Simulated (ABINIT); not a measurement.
HfS:

```
Hf S
1.0
     3.38520    0.00000    0.00000
    -1.69260    2.93167    0.00000
     0.00000    0.00000    3.42924
Hf S
1 1
Direct
  0.00000 0.00000 0.00000
  0.66667 0.33333 0.50000
```

The cell comes from a database or a generator and needn't be the stable form of this composition.

Base run:

```yaml
Program: ABINIT 10.8.3 (patched build)
Functional: revPBE
Potentials_or_basis: JTH PAW PBE v2.0
Cutoff: 653 eV
k_mesh: 9 × 9 × 8
Occupations: fermi-dirac, width 0.05 eV
Spin: no spin polarisation
```

Its results: band gap on the k mesh none (metal or under the smearing width); pressure 3.8 GPa.

Q: After a change of settings the same cell gave: band gap on the k mesh none (metal or under the smearing width); pressure -7.2 GPa. Which change was it?
A. functional from revPBE to LDA
B. functional from revPBE to PW91
C. functional from revPBE to PBEsol
D. functional from revPBE to WC

A: A.

LDA binds more tightly than revPBE, so the same cell stands under less pressure.

Caveats: the PAW data sets were made with another functional, which shifts forces and pressure a little.

Runs at the PBE level aren't shown here.

Time and hardware: 8 timed runs behind this (inputs of 2 atoms) took 23 to 28 s of wall time each (median 26 s), on one thread of Arm Neoverse V2. Among them: LDA single point, 23 s; revPBE single point, 24 s; PBEsol single point, 28 s; PW91 single point, 28 s. The times give a sense of scale, and aren't a controlled comparison. The hosts were shared, so the times are rough.
